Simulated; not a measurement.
The system is TiSi.

```
CELL_PARAMETERS angstrom
3.79895 0.00000 0.00000
0.00000 1.80670 2.13948
0.00000 -1.80670 2.13948
ATOMIC_POSITIONS crystal
Ti 0.00000 0.04484 0.04484
Si 0.50000 0.55666 0.55666
```

The cell comes from a database or a generator and needn't be the stable form of this composition.

```yaml
Program: an electronic-structure code
Task: relaxation of cell and atoms
Functional: PBEsol0
Potentials_or_basis: built-in PAW
Cutoff: "420 eV (not typed: the program's choice for these potentials)"
k_mesh: 4 × 5 × 5
Occupations: fermi-dirac, width 0.05 eV
Spin: no spin polarisation
```

At the start: volume 14.68 Å³/atom.

Question: Where does the relaxation end?

Answer: It ends after 8 steps and the volume is 14.25 Å³/atom (-2.9 %); space group Cmmm (No. 65, to 0.05 Å).

The path:
```tsv
step	energy change (eV)	largest force (eV/Å)	volume (Å³)
1	0.0000	0.0808	29.37
2	-0.0350	0.0054	28.22
3	-0.0485	0.1085	28.41
4	-0.0498	0.0885	28.58
5	-0.0514	0.0624	28.63
6	-0.0531	0.0048	28.50
7	-0.0532	0.0004	28.50
8	-0.0530	0.0002	28.50
```

Final structure:
```cif
data_structure
_symmetry_space_group_name_H-M 'P 1'
_symmetry_Int_Tables_number 1
_cell_length_a 3.6756
_cell_length_b 2.8147
_cell_length_c 2.8147
_cell_angle_alpha 78.196
_cell_angle_beta 90.000
_cell_angle_gamma 90.000
_cell_volume 28.50
loop_
_atom_site_label
_atom_site_type_symbol
_atom_site_fract_x
_atom_site_fract_y
_atom_site_fract_z
_atom_site_occupancy
Ti1 Ti 0.00000 0.05077 0.05077 1
Si1 Si 0.50000 0.55073 0.55073 1
```

Caveat: the k mesh is coarse (spacing up to 0.46 Å⁻¹), so the values aren't converged, least of all with exact exchange; the plane-wave basis is chosen anew once the cell has moved, so the energies of steps on either side of that aren't comparable; the PAW data sets come from PBE, with cores solved anew for the run's functional, which leaves a small shift of forces and pressure.

Time and hardware: a run of the PBEsol0 cell relaxation behind this (2 atoms in its input) took 83 s on 2 threads of Arm Neoverse V2, with a peak memory of 0.77 GiB. Launch command: `dft run input.yaml --threads 2 --pin off --max-ram 5632MiB --backend cpu --events-out ev --progress --plain --runs-dir out`. The host was shared, and the program was a development build.
